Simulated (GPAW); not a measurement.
Input of a GPAW 26.7.0 run:

File run.py:

```python
from ase.dft.bandgap import bandgap
from ase.io import read, write
from ase.units import GPa
from gpaw import GPAW, PW

atoms = read('POSCAR')

calc = GPAW(mode=PW(650),
            xc='PBE',
            kpts={'size': (7, 7, 7), 'gamma': True},
            occupations={'name': 'fermi-dirac', 'width': 0.05},
            nbands=20,
            maxiter=120,
            txt='gpaw.txt')
atoms.calc = calc
energy = atoms.get_potential_energy()
forces = atoms.get_forces()
stress = atoms.get_stress()
calc.write('gs.gpw')
write('result.traj', atoms)
print(f'Energy: {energy:.6f} eV')
print('Forces (eV/A):')
print(forces.round(4))
print('Stress (GPa):', (stress / GPa).round(3))
print('Fermi level:', round(calc.get_fermi_level(), 4), 'eV')
print(f'Gap: {bandgap(calc)[0]:.4f} eV, direct: {bandgap(calc, direct=True)[0]:.4f} eV')
```

POSCAR

```
BiO
1.0
    1.9998985427      1.1546419620      3.1223286876
   -1.9998985427      1.1546419620      3.1223286876
    0.0000000000     -2.3092839240      3.1223286876
Bi O
1 1
Direct
    0.0072720000      0.0072720000      0.0072720000
    0.2677280000      0.2677280000      0.2677280000
```

Potentials or basis: GPAW PAW data sets (gpaw-data 1.2.1), pw.

Launch:

```bash
$ OMP_NUM_THREADS=1 python run.py
```

Problem. Predict the largest force.

Solution. 0.012 eV/Å.

Problem. Estimate the band gap on the k mesh.

Solution. None (metal or under the smearing width).

Problem. Predict the pressure.

Solution. -0.9 GPa.

Forces on the atoms (eV/Å):
```
Bi   0.000  0.000 -0.012
O    0.000  0.000  0.012
```

Caveat: the cutoff is short for stress and forces, so pressures can be off by a GPa or more; spin-orbit coupling is left out, which moves the levels of the heavy elements; an odd number of electrons without spin polarisation forces a metal; a magnetic or distorted state may lie lower.

Run time: a run of the PBE single point behind this (2 atoms in its input) took 23 s (wall time) on one thread of Arm Neoverse V2. The host was shared with other jobs.
